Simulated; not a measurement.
Clean, relaxed (111) surface of Al, space group Fm-3m (No. 225) (top face towards +c; atoms held fixed, by place in the list: 1, 2):

```yaml
crystal:
  lattice:
    - [2.83943, 0.00000, 0.00000]
    - [-1.41971, 2.45902, 0.00000]
    - [0.00000, 0.00000, 23.95515]
  atoms:
    - { symbol: Al, position: [0.66667, 0.33333, 0.35483] }
    - { symbol: Al, position: [0.33333, 0.66667, 0.45161] }
    - { symbol: Al, position: [0.00000, 0.00000, 0.54724] }
    - { symbol: Al, position: [0.66667, 0.33333, 0.64434] }
```

Level of theory: DFT PBEsol, scalar-relativistic, plane waves, PAW. Cutoff 420 eV; k points 12×12×1 on the computed 4-atom cell (Γ-centred); Gaussian smearing, width 0.10 eV; no spin polarisation. The cell repeats along c with a dipole correction in the vacuum.

E_ads counts from the clean slab and the free adsorbate (spin-polarised where it has unpaired electrons); negative means bound. With the adsorbate the cell is lengthened along c to keep the vacuum.

**Question.** O (atom) is put at the bridge (Al-Al) at (0.17, 0.83) site, one adsorbate per 7.0 Å². What structure does it relax to?

**Answer.** E_ads = -8.20 eV. Contacts: O–Al 1.79 Å.

```
Al O
1.0
     2.83943    0.00000    0.00000
    -1.41971    2.45902    0.00000
     0.00000    0.00000   25.95515
Al O
4 1
Direct
  0.66667 0.33333 0.32749
  0.33333 0.66667 0.41681
  0.99898 0.00102 0.50496
  0.66453 0.33547 0.59646
  0.33118 0.66882 0.62438
```

Each end is the local minimum or symmetric point that its start leads to. The slab is only 7.0 Å thick, so the energies aren't converged with thickness.

For at least one of the starts the bottom face's work function also shifts by over 0.1 eV: the slab is too thin to screen the adsorbate, so the work functions aren't converged with thickness.

Spin polarisation was left out, and a magnetic state may lie lower.

Wall-clock times, where recorded: PBEsol cell relaxation, 1.8 s on 4 threads of Arm Neoverse V1; PBEsol relaxation (4 runs, 4 to 5 atoms), 17 s to 2.3 min each on one thread of Arm Neoverse V1; PBEsol single point, 2.3 min on 4 threads (processor not recorded). Launch command of the longest: `dft run input.yaml --threads 1 --pin off --max-ram 2560MiB --backend cpu --events-out ev --progress --plain --runs-dir out`. Each time covers all that its run computed. Some hosts were shared with other jobs. The program was a development build.
